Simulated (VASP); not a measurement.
Runs of VASP 6.6.1 on HfPbO3. The structure is cubic, space group Pm-3m (No. 221). The conventional cell has a = 4.155 Å, b = 4.155 Å, c = 4.155 Å, α = 90.00°, β = 90.00°, γ = 90.00°. Around Pb (site symmetry m-3m) lie 12 O at 2.94 Å. Around Hf (site symmetry m-3m) lie 6 O at 2.08 Å. Around O (site symmetry 4/mmm) lie 2 Hf at 2.08 Å. The cell comes from a database or a generator and needn't be the stable form of this composition.

| task | level | potentials or basis | cell | k mesh | cutoff (eV) | gap on the mesh (eV) | pressure (GPa) |
| --- | --- | --- | --- | --- | --- | --- | --- |
| band structure | LDA | VASP PAW LDA potentials, release 64 (Pb_d, Hf_pv, O) | Pm-3m, 14.35 Å³/atom | 8 × 8 × 8 | 520 | (a) | -9.9 |
| relaxation of cell and atoms | r2SCAN | VASP PAW PBE potentials, release 64 (Pb_d, Hf_pv, O) | relaxed | 6 × 6 × 6 | 600 | (c) | 0.0 |
| band structure | PBEsol | VASP PAW PBE potentials, release 64 (Pb_d, Hf_pv, O) | Pm-3m, 14.35 Å³/atom | 8 × 8 × 8 | 520 | 2.31 | -5.9 |
| band structure | r2SCAN | VASP PAW PBE potentials, release 64 (Pb_d, Hf_pv, O) | Pm-3m, 14.35 Å³/atom | 8 × 8 × 8 | 520 | (b) | -4.7 |
| band structure | TB-mBJ | VASP PAW PBE potentials, release 64 (Pb_d, Hf_pv, O) | Pm-3m, 14.35 Å³/atom | 8 × 8 × 8 | 520 | 3.57 | - |

Alike in all rows: no spin polarisation; smearing gaussian 0.02 eV.

Problem. Estimate the missing entries.

Solution. (a) 2.30; (b) 2.88; (c) 2.94.

Caveats: spin-orbit coupling is left out, which as a rule narrows the gap of such compounds by several tenths of an eV; the PAW data sets were made with another functional, which shifts forces and pressure a little (some runs).

A k mesh can miss the band edges, and the runs leave out spin-orbit coupling on Hf, Pb.

Wall time of the runs with 5 atoms in the input: PBEsol band structure, 96 s; LDA band structure, 1.8 min; r2SCAN band structure, 3.1 min; TB-mBJ band structure, 3.6 min; r2SCAN cell relaxation, 7 min. They ran on 2 MPI ranks of Intel Xeon Platinum 8259CL (Skylake/Cascade Lake) or Intel Xeon Platinum 8488C (Sapphire Rapids). Launch command: `mpirun -np 2 vasp_std > vasp.out`. Each time covers all that its run computed. The hosts were shared with other jobs, which can slow a run.
